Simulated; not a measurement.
Input file:

```yaml
crystal:
  lattice:
    - [-2.4403929743, 2.4403929743, 7.5084689391]
    - [2.4403929743, -2.4403929743, 7.5084689391]
    - [2.4403929743, 2.4403929743, -7.5084689391]
  atoms:
    - { symbol: Ba, position: [0.0, 0.0, 0.0] }
    - { symbol: Ba, position: [0.75, 0.25, 0.5] }
    - { symbol: Ge, position: [0.4165661623, 0.4165661623, 0.0] }
    - { symbol: Ge, position: [0.1665661623, 0.6665661623, 0.5] }
    - { symbol: Ge, position: [0.3334338377, 0.8334338377, 0.5] }
    - { symbol: Ge, position: [0.5834338377, 0.5834338377, 0.0] }
basis:
  ecutwfc: 420
kpoints:
  mp_grid: { grid: [10, 10, 10] }
hamiltonian:
  xc: pbesol
scf:
  occupations: { method: gaussian, width: 0.1 }
output:
  forces: true
  stress: true
  eigenvalues: true
relax:
  adjacent_minimum: "off"
  f_tol: 0.01
  max_steps: 30
  cell: { stress_tol: 0.1, fix: [volume] }
```

Run as
```bash
dft run input.yaml --threads 1 --pin off --max-ram 2560MiB --backend cpu --events-out ev --progress --plain --runs-dir out
```

Method: DFT PBEsol, scalar-relativistic, plane waves, PAW.

From the run's log, abridged (iterations and final results):

```
SCF iter   1: F=—  HF=-28742.420801 eV  |F-HF|=—  |Δ(HF+E_count)|=         —  Δρ=2.16e-3  dr2=2.01e-2  ethr=1.77e-3  ⟨swp⟩=8.8  Hψ=20667  notcnv=0
SCF iter   2: F=—  HF=-28742.414830 eV  |F-HF|=—  |Δ(HF+E_count)|=   5.97e-3  Δρ=1.46e-3  dr2=1.07e-2  ethr=2.65e-5  ⟨swp⟩=2.3  Hψ=7201  notcnv=0  defer=2
SCF iter   3: F=—  HF=-28742.412142 eV  |F-HF|=—  |Δ(HF+E_count)|=   2.69e-3  Δρ=3.65e-4  dr2=4.63e-4  ethr=1.41e-5  ⟨swp⟩=2.0  Hψ=5449  notcnv=0  defer=2
SCF iter   4: F=—  HF=-28742.412171 eV  |F-HF|=—  |Δ(HF+E_count)|=   2.83e-5  Δρ=2.70e-4  dr2=1.55e-4  ethr=6.09e-7  ⟨swp⟩=2.0  Hψ=7801  notcnv=0  defer=2
SCF iter   5: F=—  HF=-28742.412055 eV  |F-HF|=—  |Δ(HF+E_count)|=   1.15e-4  Δρ=1.20e-4  dr2=3.03e-5  ethr=2.03e-7  ⟨swp⟩=2.0  Hψ=8108  notcnv=0  defer=2
SCF iter   6: F=—  HF=-28742.412060 eV  |F-HF|=—  |Δ(HF+E_count)|=   4.61e-6  Δρ=3.38e-5  dr2=2.60e-6  ethr=3.98e-8  ⟨swp⟩=2.0  Hψ=8000  notcnv=0  defer=2
SCF iter   7: F=-28742.412059 eV  HF=-28742.412059 eV  |F-HF|=2.04e-8  |Δ(HF+E_count)|=   9.27e-7  Δρ=5.15e-6  dr2=6.94e-8  ethr=1.32e-10  ⟨swp⟩=9.5  Hψ=26316  notcnv=0
SCF 1 converged in 7 iterations: F = -28742.412059 eV  dr2 = 6.94e-8
relax step   1: F+E_penalty+E_count = -28742.41205908 eV  Δ(F+E_penalty+E_count) = +0.000e0 eV  max|allowed force component| = 6.780e-2 eV/Å  Δτ_max = 0.0000 Å  P = -3.534 GPa  Ω = 178.867 Å³  fix = [volume]  reactions: volume -3.534 GPa (7 SCF iters, dr2 threshold 1.00e-7 eV, accepted)
Initial density: handed on by an earlier stage of this run
Initial wavefunctions: those handed on with the density
SCF iter   1: F=—  HF=-28742.413175 eV  |F-HF|=—  |Δ(HF+E_count)|=         —  Δρ=2.23e-4  dr2=7.74e-5  ethr=9.06e-8  ⟨swp⟩=2.7  Hψ=21259  notcnv=0
SCF iter   2: F=—  HF=-28742.413101 eV  |F-HF|=—  |Δ(HF+E_count)|=   7.47e-5  Δρ=1.30e-4  dr2=3.07e-5  ethr=9.06e-8  ⟨swp⟩=1.0  Hψ=4692  notcnv=0
SCF iter   3: F=—  HF=-28742.413092 eV  |F-HF|=—  |Δ(HF+E_count)|=   8.36e-6  Δρ=1.88e-5  dr2=1.01e-6  ethr=4.04e-8  ⟨swp⟩=2.0  Hψ=5681  notcnv=0
SCF iter   4: F=-28742.413092 eV  HF=-28742.413092 eV  |F-HF|=3.17e-7  |Δ(HF+E_count)|=   1.45e-7  Δρ=9.19e-6  dr2=1.55e-7  ethr=3.78e-10  ⟨swp⟩=6.6  Hψ=20539  notcnv=0
SCF 2 converged in 4 iterations: F = -28742.413092 eV  dr2 = 1.55e-7
relax step   2: F+E_penalty+E_count = -28742.41309173 eV  Δ(F+E_penalty+E_count) = -1.033e-3 eV  max|allowed force component| = 2.417e-2 eV/Å  Δτ_max = 0.0031 Å  P = -3.498 GPa  Ω = 178.867 Å³  energy of the carried Pulay correction = -2.237e-18 eV  fix = [volume]  reactions: volume -3.498 GPa (4 SCF iters, dr2 threshold 2.87e-7 eV, accepted)
SCF iter   1: F=—  HF=-28742.413305 eV  |F-HF|=—  |Δ(HF+E_count)|=         —  Δρ=1.22e-4  dr2=2.56e-5  ethr=3.02e-8  ⟨swp⟩=2.7  Hψ=21236  notcnv=0
SCF iter   2: F=—  HF=-28742.413239 eV  |F-HF|=—  |Δ(HF+E_count)|=   6.64e-5  Δρ=7.19e-5  dr2=1.08e-5  ethr=3.02e-8  ⟨swp⟩=1.0  Hψ=4692  notcnv=0
SCF iter   3: F=—  HF=-28742.413236 eV  |F-HF|=—  |Δ(HF+E_count)|=   2.90e-6  Δρ=1.05e-5  dr2=3.22e-7  ethr=1.42e-8  ⟨swp⟩=2.0  Hψ=5706  notcnv=0
SCF iter   4: F=—  HF=-28742.413236 eV  |F-HF|=—  |Δ(HF+E_count)|=   1.21e-7  Δρ=6.94e-6  dr2=1.27e-7  ethr=4.80e-11  ⟨swp⟩=6.5  Hψ=21594  notcnv=0
SCF iter   5: F=-28742.413236 eV  HF=-28742.413236 eV  |F-HF|=1.50e-8  |Δ(HF+E_count)|=   3.42e-8  Δρ=2.73e-6  dr2=2.23e-8  ethr=4.80e-11  ⟨swp⟩=3.0  Hψ=19415  notcnv=0
SCF 3 converged in 5 iterations: F = -28742.413236 eV  dr2 = 2.23e-8
relax step   3: F+E_penalty+E_count = -28742.41323584 eV  Δ(F+E_penalty+E_count) = -1.441e-4 eV  max|allowed force component| = 9.502e-4 eV/Å  Δτ_max = 0.0017 Å  P = -3.476 GPa  Ω = 178.867 Å³  energy of the carried Pulay correction = +4.473e-18 eV  fix = [volume]  reactions: volume -3.476 GPa (5 SCF iters, dr2 threshold 3.65e-8 eV, accepted)
Initial wavefunctions: pseudopotential atomic-orbital guess (no wavefunctions were taken with the density)
SCF iter   1: F=—  HF=-28742.413164 eV  |F-HF|=—  |Δ(HF+E_count)|=         —  Δρ=1.19e-4  dr2=5.64e-7  ethr=4.79e-7  ⟨swp⟩=3.0  Hψ=31067  notcnv=0
SCF iter   2: F=—  HF=-28742.413223 eV  |F-HF|=—  |Δ(HF+E_count)|=   5.94e-5  Δρ=6.03e-5  dr2=1.45e-7  ethr=7.42e-10  ⟨swp⟩=2.4  Hψ=8609  notcnv=0
SCF iter   3: F=—  HF=-28742.413239 eV  |F-HF|=—  |Δ(HF+E_count)|=   1.53e-5  Δρ=2.09e-6  dr2=4.71e-9  ethr=1.91e-10  ⟨swp⟩=2.0  Hψ=7918  notcnv=0
SCF iter   4: F=—  HF=-28742.413239 eV  |F-HF|=—  |Δ(HF+E_count)|=   3.83e-9  Δρ=7.40e-7  dr2=1.67e-9  ethr=6.20e-12  ⟨swp⟩=2.0  Hψ=7844  notcnv=0
SCF iter   5: F=—  HF=-28742.413239 eV  |F-HF|=—  |Δ(HF+E_count)|=  4.00e-10  Δρ=3.81e-7  dr2=6.18e-10  ethr=2.19e-12  ⟨swp⟩=2.0  Hψ=6574  notcnv=0
SCF iter   6: F=-28742.413239 eV  HF=-28742.413239 eV  |F-HF|=7.28e-12  |Δ(HF+E_count)|=  4.73e-11  Δρ=1.46e-7  dr2=2.08e-11  ethr=1.00e-12  ⟨swp⟩=5.5  Hψ=19091  notcnv=0
SCF 4 converged in 6 iterations: F = -28742.413239 eV  dr2 = 2.08e-11
SCF converged after 6 iterations
Free energy (F): -28742.413239 eV
Harris-Foulkes:  -28742.413239 eV  (|F-HF|=7.28e-12)
Internal energy: -28742.400540 eV  (E = F + TS)
E sigma→0 (E₀):  -28742.406889 eV
Entropy (-TS):   -0.012698 eV (-2.116 meV/atom)
Fermi energy:    8.156882 eV
--- Per-component energies (eV) ---
  E_band       = -693.614499
  E_kinetic    = 777.567370
  E_local      = -11235.518820  (includes V_loc(G=0)·N_el)
  E_nonlocal   = 1789.235176
  E_hartree    = 4908.628537
  E_xc         = -632.001712
  E_vxc        = -527.832379  (∫ρ·V_xc dr)
  E_paw        = -18190.266332  (= ΣΔE_a)
  E_vpaw       = -1314.324604  (= ΣTr[D̂ρ^β])
  E_aug_tail   = 0.001242  (compensation charges beyond the density's cutoff)
  E_ewald      = -6164.020613
  E_core_change = 3.974611  (= ΣΔE_core)
  E_smearing   = -0.012698  (= −TS)
--- Forces (eV/Å), atoms counted from 1 ---
  atom   1  Ba     0.00000000     0.00000000     0.00000000
  atom   2  Ba     0.00000000     0.00000000     0.00000000
  atom   3  Ge     0.00000000     0.00000000    -0.00097507
  atom   4  Ge     0.00000000     0.00000000    -0.00097507
  atom   5  Ge     0.00000000     0.00000000     0.00097507
  atom   6  Ge     0.00000000     0.00000000     0.00097507
--- Stress (GPa, compression-positive) ---
       -3.477733       0.000000       0.000000
        0.000000      -3.477733       0.000000
        0.000000       0.000000      -3.473246
  P = ⅓ Tr σ = -3.4762 GPa (-34.762 kbar)
--- Band table (eV; the first three rows and the last of 102) ---
  k-point 0: bands = ["-19.4782", "-19.4479", "-16.1411", "-16.1289", "-16.0870", "-16.0870", "-16.0607", "-16.0313", "-16.0313", "-16.0298", "-16.0196", "-16.0186", "-15.9941", "-15.9775", "-15.9677", "-15.9507", "-15.9507", "-15.9480", "-15.9437", "-15.9437", "-15.8991", "-15.8888", "-5.0190", "-4.6753", "-4.6753", "-4.6575", "-4.6575", "-4.5380", "-2.2542", "0.0390", "0.2018", "4.4389", "5.7996", "5.7996", "6.6634", "6.9336", "6.9336", "7.2992", "9.0713", "9.1529", "10.0294", "10.4080", "10.4080", "10.9683", "11.1609", "11.1609"]
  k-point 1: bands = ["-19.4763", "-19.4477", "-16.1427", "-16.1307", "-16.0888", "-16.0848", "-16.0663", "-16.0359", "-16.0288", "-16.0260", "-16.0187", "-16.0128", "-15.9927", "-15.9791", "-15.9695", "-15.9539", "-15.9497", "-15.9448", "-15.9428", "-15.9428", "-15.8991", "-15.8890", "-4.9955", "-4.7100", "-4.6979", "-4.6926", "-4.6727", "-4.5358", "-2.1128", "0.0593", "0.1932", "4.0003", "5.3303", "6.3457", "6.4001", "6.8202", "6.9897", "7.9079", "9.1074", "9.1883", "9.5744", "10.1037", "10.1877", "10.9586", "11.1884", "11.3859"]
  k-point 2: bands = ["-19.4715", "-19.4475", "-16.1465", "-16.1353", "-16.0930", "-16.0791", "-16.0767", "-16.0425", "-16.0258", "-16.0163", "-16.0161", "-16.0037", "-15.9896", "-15.9829", "-15.9740", "-15.9581", "-15.9468", "-15.9410", "-15.9406", "-15.9406", "-15.8991", "-15.8898", "-4.9358", "-4.8068", "-4.7509", "-4.7292", "-4.7090", "-4.5380", "-1.7909", "0.0695", "0.1452", "3.3005", "4.9062", "5.8537", "6.6537", "7.0885", "7.2046", "8.1662", "9.0966", "9.4933", "9.5037", "9.6106", "9.9116", "11.5221", "11.8251", "11.9500"]
  k-point 101: bands = ["-19.4631", "-19.4631", "-16.1350", "-16.1350", "-16.0875", "-16.0875", "-16.0471", "-16.0471", "-16.0295", "-16.0295", "-16.0252", "-16.0252", "-15.9722", "-15.9722", "-15.9632", "-15.9632", "-15.9579", "-15.9579", "-15.9378", "-15.9378", "-15.8944", "-15.8944", "-4.8078", "-4.8078", "-4.7233", "-4.7233", "-4.6084", "-4.6084", "-1.5417", "-1.5417", "2.4752", "2.4752", "5.8266", "5.8266", "6.8860", "6.8860", "7.0041", "7.0041", "9.2265", "9.2265", "9.9551", "9.9551", "10.8460", "10.8460", "11.3992", "11.3992"]
--- Relaxed structure (3 steps of the walk, 3 accepted, 1 SCFs on fresh bases) ---
  F+E_penalty+E_count = -28742.41323866 eV   max|allowed force component| = 9.751e-4 eV/Å   (the final SCF, on the basis selected at the relaxed cell)
  cell:  # Å, volume = 178.8673 Å³
    - [-2.44350282, 2.44350282, 7.48936899]
    - [2.44350282, -2.44350282, 7.48936899]
    - [2.44350282, 2.44350282, -7.48936899]
  atoms:
    - { symbol: Ba, position: [0.0, 0.0, 0.0] }
    - { symbol: Ba, position: [0.75, 0.25, 0.5] }
    - { symbol: Ge, position: [0.41689059, 0.41689059, 0.0] }
    - { symbol: Ge, position: [0.16689059, 0.66689059, 0.5] }
    - { symbol: Ge, position: [0.33310940, 0.83310940, 0.5] }
    - { symbol: Ge, position: [0.58310940, 0.58310940, 0.0] }
```

The relaxation met its thresholds.

Time: 2.9 min on 1 thread of Arm Neoverse V2, on a shared host, peak memory 0.83 GiB.